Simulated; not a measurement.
LaMg₃ (BiF3-type structure)

**What was measured.** From “Magnetic properties of the heavy fermion antiferromagnet CeMg3”, 2010, arxiv:1011.5414, for a bulk crystal of LaMg3: lattice constant a 7.468 Å.

The computed numbers are results of PBEsol, scalar-relativistic (no spin polarisation) in a plane-wave PAW code at 420 eV, 8×8×8 k-mesh, Gaussian smearing of 0.05 eV. The datasets are the program's generated set soft_2.

```cif
data_structure
_symmetry_space_group_name_H-M 'Fm-3m'
_symmetry_Int_Tables_number 225
_cell_length_a 7.4300
_cell_length_b 7.4300
_cell_length_c 7.4300
_cell_angle_alpha 90.000
_cell_angle_beta 90.000
_cell_angle_gamma 90.000
_cell_volume 410.16
loop_
_atom_site_label
_atom_site_type_symbol
_atom_site_symmetry_multiplicity
_atom_site_Wyckoff_symbol
_atom_site_fract_x
_atom_site_fract_y
_atom_site_fract_z
_atom_site_occupancy
La1 La 4 a 0.00000 0.00000 0.00000 1
Mg1 Mg 4 b 0.50000 0.00000 0.00000 1
Mg2 Mg 8 c 0.25000 0.75000 0.75000 1
```

The compound is reported in the structure type of the start.

The cell above was scaled in volume, its shape and atoms being fixed by the lattice's symmetry. Energies are counted from the cell above.

The cell is relaxed to zero pressure at this level.

```json
{"V (Å³/atom)": "24.61", "ΔE (meV/atom)": "5.3", "P (GPa)": "1.7"}
{"V (Å³/atom)": "25.12", "ΔE (meV/atom)": "1.3", "P (GPa)": "0.8"}
{"V (Å³/atom)": "25.64", "ΔE (meV/atom)": "0.0", "P (GPa)": "0.0"}
{"V (Å³/atom)": "26.15", "ΔE (meV/atom)": "1.2", "P (GPa)": "-0.8"}
{"V (Å³/atom)": "26.66", "ΔE (meV/atom)": "4.7", "P (GPa)": "-1.4"}
```

Problem. What do the points give for the equilibrium volume, the bulk modulus and its pressure derivative (third-order Birch–Murnaghan)?

Solution. V0 = 25.63 Å³/atom, B0 = 39 GPa, B0′ = 3.5.

B0·V0 = 39.3 GPa × 25.63 Å³ = 6.29 eV/atom sets the scale: near the minimum ΔE ≈ ½ B0 V0 x², with x = V/V0 − 1, and a pressure of 0.4 GPa squeezes the volume by about 1 %. At the ends of the curve: x = −4.0 % predicts 5.0 meV/atom and the run gives 5.3; x = +4.0 % predicts 5.0 meV/atom and the run gives 4.7. The curve is steeper than the parabola on the compressed side and flatter on the expanded side: the bulk modulus rises with pressure.

**Against experiment.** Against the measured lattice constant a of LaMg3, 7.468 Å (“Magnetic properties of the heavy fermion antiferromagnet CeMg3”, 2010, arxiv:1011.5414), the calculated 7.430 Å is off by -0.5 %. The calculation is for a static lattice, without zero-point motion or thermal expansion.

These numbers lack spin–orbit coupling. The run is a metal.

Cost: 5 of the runs behind this (PBEsol single point; inputs of 4 atoms) took 2.1 to 12 s of wall time each (median 2.2 s), on 4 threads (processor not recorded). The program was a development build.
